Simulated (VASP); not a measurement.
# FeO: relaxed cell and band gap, by functional

FeO, Fm-3m (no. 225), 2 atoms in the cell.

| Functional | Volume (Å³/atom) | Change from the starting volume (fraction) | Gap, path and mesh (eV) | Moment (μB/cell) | Time (s) |
|---|---|---|---|---|---|
| Wu-Cohen (libxc) | 9.60 | -0.041 | 0.00 | 4.00 | 58 |
| HCTH/407 (libxc) | 10.08 | 0.007 | 0.00 | 4.00 | 54 |
| PBEint (libxc) | 9.71 | -0.030 | 0.00 | 4.00 | 54 |
| RGE2 (libxc) | 9.76 | -0.026 | 0.00 | 4.00 | 52 |
| HTBS (libxc) | 9.71 | -0.030 | 0.00 | 4.00 | 54 |
| B86 with PBE correlation (libxc) | 10.17 | 0.015 | 0.00 | 4.00 | 54 |
| KT2 (libxc) | 9.29 | -0.072 | 0.00 | 4.00 | 52 |
| PBE (libxc) | 9.99 | -0.002 | 0.00 | 4.00 | 50 |

Limits: Only one ferromagnetic start was run, so another order may lie lower, and runs that end with different moments don't compare functionals or settings alone; semilocal functionals, and a ferromagnetic order set by the start, often leave transition-metal compounds without the gap that they have.

## Input of the first row

INCAR.step1:
```
PREC = Accurate
ENCUT = 600
EDIFF = 1E-7
ISMEAR = 0
SIGMA = 0.02
LREAL = F
LASPH = T
GGA_COMPAT = F
ALGO = Normal
NELM = 150
ISIF = 3
LWAVE = F
LCHARG = F
ISPIN = 2
MAGMOM = 3 0
LORBIT = 11
LMAXMIX = 4
GGA = LIBXC
LIBXC1 = GGA_X_WC
LIBXC2 = GGA_C_PBE
IBRION = 2
EDIFFG = -0.005
NSW = 60
KPAR = 2
```

INCAR.step2, as INCAR.step1 but for:
```
- NSW = 60
+ NSW = 40
```

INCAR.step3, as INCAR.step2 but for:
```
- ISIF = 3
- IBRION = 2
- EDIFFG = -0.005
- NSW = 40
+ ISIF = 2
+ NBANDS = 18
```

KPOINTS:
```
k-points
0
Gamma
  8 8 8
```

KPOINTS_OPT:
```
path GXWKGLUWLK,UX
8
line-mode
reciprocal
 0.0000000000  0.0000000000  0.0000000000  G
 0.5000000000  0.0000000000  0.5000000000  X

 0.5000000000  0.0000000000  0.5000000000  X
 0.5000000000  0.2500000000  0.7500000000  W

 0.5000000000  0.2500000000  0.7500000000  W
 0.3750000000  0.3750000000  0.7500000000  K

 0.3750000000  0.3750000000  0.7500000000  K
 0.0000000000  0.0000000000  0.0000000000  G

 0.0000000000  0.0000000000  0.0000000000  G
 0.5000000000  0.5000000000  0.5000000000  L

 0.5000000000  0.5000000000  0.5000000000  L
 0.6250000000  0.2500000000  0.6250000000  U

 0.6250000000  0.2500000000  0.6250000000  U
 0.5000000000  0.2500000000  0.7500000000  W

 0.5000000000  0.2500000000  0.7500000000  W
 0.5000000000  0.5000000000  0.5000000000  L

 0.5000000000  0.5000000000  0.5000000000  L
 0.3750000000  0.3750000000  0.7500000000  K

 0.6250000000  0.2500000000  0.6250000000  U
 0.5000000000  0.0000000000  0.5000000000  X
```

POSCAR.step1:
```
FeO
1.0
    0.0000000000      2.1554000000      2.1554000000
    2.1554000000      0.0000000000      2.1554000000
    2.1554000000      2.1554000000      0.0000000000
Fe O
1 1
Direct
    0.0000000000      0.0000000000      0.0000000000
    0.5000000000      0.5000000000      0.5000000000
```

Commands (each step's output is kept before the next begins):
```
cat potpaw_PBE.64/Fe/POTCAR potpaw_PBE.64/O/POTCAR > POTCAR
cp INCAR.step1 INCAR
cp POSCAR.step1 POSCAR
mpirun -np 2 vasp_std > vasp.out
cp CONTCAR POSCAR
rm WAVECAR CHG
cp INCAR.step2 INCAR
mpirun -np 2 vasp_std > vasp.out
cp CONTCAR POSCAR
rm WAVECAR CHG
cp INCAR.step3 INCAR
mpirun -np 2 vasp_std > vasp.out
```

Changes of the last row against the first:
```
(all steps)
- LIBXC1 = GGA_X_WC
+ LIBXC1 = GGA_X_PBE
```

VASP 6.6.1 took 58 s on 2 cores (Intel Xeon Platinum 8375C @ 2.90GHz (Ice Lake)), a shared host.
